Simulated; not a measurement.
# SnO2: 17O NMR of the central transition

Cell: a Materials Project structure (computed, not necessarily an observed phase), atoms as given.

```cif
data_SnO2
_symmetry_space_group_name_H-M 'Pbcn'
_symmetry_Int_Tables_number 60
_cell_length_a 4.7351
_cell_length_b 5.7509
_cell_length_c 5.2471
_cell_angle_alpha 90.000
_cell_angle_beta 90.000
_cell_angle_gamma 90.000
loop_
_atom_site_label
_atom_site_type_symbol
_atom_site_symmetry_multiplicity
_atom_site_Wyckoff_symbol
_atom_site_fract_x
_atom_site_fract_y
_atom_site_fract_z
Sn Sn 4 c 0.5000 0.6654 0.7500
O O 8 d 0.7303 0.6071 0.0786
```

One atom of each set is listed.

The numbers come from a DFT calculation (PBE, plane waves and PAW (field gradients read without the response of the frozen cores, which leaves them typically 4 to 6 % off), scalar-relativistic, 420 eV cutoff, Γ-centred 5×4×5 k-points, Fermi–Dirac smearing 0.02 eV).

17O has I = 5/2 and Q = -25.58 mb (Pyykkö 2018); at 23.5 T its Larmor frequency is ν₀ = 135.7 MHz. Only the quadrupole interaction is simulated: positions count from each site's isotropic chemical shift, and J coupling is left out, as are shift anisotropy and dipolar coupling, which fast spinning averages.

(1) Give C_Q, η, the quadrupolar product P_Q = |C_Q|(1 + η²/3)^½, the second-order isotropic shift and the breadth of the pattern (fast magic-angle spinning) for each O site.

Answers

(1) 

| site | first shell | C_Q (MHz) | η | P_Q (MHz) | δ_QIS (ppm) | breadth (kHz) |
| --- | --- | --- | --- | --- | --- | --- |
| O | 3 Sn at 2.04–2.11 Å; also 1 Sn at 3.32 Å | 6.70 | 0.42 | 6.89 | -15.5 | 4.86 |

δ_QIS = −(ν_Q²/30ν₀²)[I(I+1) − 3/4](1 + η²/3) × 10⁶ ppm with ν_Q = 3|C_Q|/[2I(2I−1)]; it falls as 1/B₀² in ppm, and the breadth as 1/B₀ in kHz.

At O V_zz stands upright on the plane through its three neighbours (within 2°).

At this cell the PBE pressure is 7 GPa, so with PBE the cell would grow if it were relaxed. The entry's cell may itself be off. Without spin–orbit coupling (the program notes it for Sn) the gradients can shift by some per cent, and by up to a factor of two, as the program warns.

The run took 11 s of wall time (11 s of CPU time) and 0.53 GiB at its peak, on 1 thread of Intel Xeon Platinum 8488C (Sapphire Rapids) (x86_64; 16 cores open to the job, memory cap 3.0 GiB, no GPU), a shared host with a load of 0.2 a core.
